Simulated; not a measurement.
**How much do the gradients of NaTaO3 depend on the method?**

Cell: an entry of the Crystallography Open Database (COD) whose atoms were relaxed with PBE, the cell held.

```cif
data_NaTaO3
_symmetry_space_group_name_H-M 'Pnma'
_symmetry_Int_Tables_number 62
_cell_length_a 5.5212
_cell_length_b 7.7890
_cell_length_c 5.4768
_cell_angle_alpha 90.000
_cell_angle_beta 90.000
_cell_angle_gamma 90.000
loop_
_atom_site_label
_atom_site_type_symbol
_atom_site_symmetry_multiplicity
_atom_site_Wyckoff_symbol
_atom_site_fract_x
_atom_site_fract_y
_atom_site_fract_z
Na Na 4 c 0.5250 0.2500 0.0042
Ta Ta 4 a 0.0000 0.0000 0.0000
O9 O 4 c 0.9857 0.2500 0.9296
O13 O 8 d 0.2886 0.0360 0.2106
```

One atom of each set is listed.

First run. Level of theory: DFT, PBE, plane waves and PAW, scalar-relativistic, 420 eV cutoff, Γ-centred 5×3×5 k-points, Fermi–Dirac smearing 0.02 eV.

```json
{"site": "Na", "V_zz (10²¹ V/m²)": "-0.59", "η": "0.84"}
{"site": "Ta", "V_zz (10²¹ V/m²)": "2.16", "η": "0.11"}
{"site": "O9", "V_zz (10²¹ V/m²)": "1.64", "η": "0.27"}
{"site": "O13", "V_zz (10²¹ V/m²)": "1.63", "η": "0.31"}
```

Second run. The same atoms and settings, except that the gradients are read without the response of the frozen cores to their surroundings (frozen_core: stored), which the first run includes.

Problem. Given the first result, estimate the second.

Solution. 

| site | V_zz | η | change of V_zz |
| --- | --- | --- | --- |
| Na | -0.58 | 0.83 | +0.01 |
| Ta | 2.01 | 0.11 | -0.15 |
| O9 | 1.73 | 0.26 | +0.09 |
| O13 | 1.72 | 0.29 | +0.09 |

The largest change of V_zz is on Ta, from 2.16 to 2.01. In per cent, |V_zz| changes by -1 on Na, -7 on Ta, +6 on O (all sites that start above 0.5).

Without spin–orbit coupling the gradients at and beside Ta can be off by some per cent, at some sites by more.
For the first run: With these PAW files V_zz is typically within 2 to 3 % of all-electron values, but misses above 10 % occur on Ta.

Of two timed runs behind this (inputs of 20 atoms), the shorter took 23 s of wall time and the longer 78 s, on one thread of Intel Xeon Platinum 8488C (Sapphire Rapids). Launch command: `dft run input.yaml --threads 1 --pin off --max-ram 3072MiB --backend cpu --events-out ev --progress --plain --runs-dir out`. The hosts were shared with other jobs. The program was a development build.
